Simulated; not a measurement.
**TiO2: As on a Ti site**

Level of theory: PBEsol, collinear spin where a state has unpaired electrons to hold, scalar-relativistic; plane waves to 420 eV (PAW set soft_2), k-mesh 2×2×2 shifted by half a step.

The relaxed host crystal (Kohn–Sham gap 2.11 eV over the whole zone):

```
Ti O
1.0
    -1.88440    1.88440    4.77915
     1.88440   -1.88440    4.77915
     1.88440    1.88440   -4.77915
Ti O
2 4
Direct
  0.00000 0.00000 0.00000
  0.75000 0.25000 0.50000
  0.95743 0.45743 0.50000
  0.20743 0.20743 0.00000
  0.54257 0.04257 0.50000
  0.79257 0.79257 0.00000
```

Supercell of 30 atoms, rows of the matrix [[0,-2,-1],[-1,0,-2],[2,1,2]] times the cell vectors; As on a Ti site at (0.000, 0.000, 0.000) in fractions of the cell above. Atoms are relaxed at the host's cell; charged cells sit in a uniform background.

Distances from the As atom (Å), by shell of the perfect crystal:

| shell | perfect crystal | charge +1 | charge 0 |
| --- | --- | --- | --- |
| 6 O | 1.95 (1.93 to 1.98) | 1.85 (1.84 to 1.86) | 1.87 |

| charge | moment of the cell (μB) | moment on As (μB) | gap of the cell on the mesh (eV) | carriers |
| --- | --- | --- | --- | --- |
| +1 | 0.00 | 0.00 | 2.42 | none in the bands |
| 0 | 0.50 | 0.04 | 0.00 | in a band of the host or near its edge |

On this mesh the host's own supercell has a gap of 2.33 eV.

At charge 0 a carrier lies in a band of the host or at its edge (levels aligned by the semicore states), so it isn't shown to be bound to the defect (semilocal functionals spread carriers too far and can miss a bound one), and no level is taken from that state.

Task: Where are the charge-transition levels, and which charge is stable?

Result: No transition between neighbouring charges can be given. At the conduction band bottom the charges +1 and 0 tie once band filling is counted. Lowest charge for a Fermi level at the valence band top: +1, at mid gap: +1 (among the charges +1, 0). With the Fermi level at the valence band top the state +1 costs 4.03 eV, and 5.09 eV with the Fermi level at mid gap, which lies 1.06 eV above the valence band top; atoms are taken from and to the elements' standard states.

No formation energy is given for the neutral state, since the neutral cell holds a carrier in a band.

Caveats: semilocal functionals make gaps too small, which shifts levels too; small supercell, so energies and levels can be off by tenths of an eV; the atoms kept the symmetry of the start, so a distorted state could lie lower; the program doubts the potential alignment, as is usual in cells this small.

Timing: 6 of the runs behind this took 2.9 s to 2.5 min of wall time each (median 19 s), on 8 threads of Arm Neoverse V1. For example: PBEsol single point (30 atoms), 2.9 s; PBEsol cell relaxation (6 atoms), 11 s; PBEsol phonon run, 65 s; PBEsol relaxation (2 runs, 30 atoms), 27 s to 2.5 min each. Launch command: `dft run input.yaml --threads 8 --pin off --max-ram 16384MiB --backend cpu --events-out ev --progress --plain --runs-dir out`. This isn't a like-for-like benchmark. The machines were shared, so the times are rough. The program was a development build.
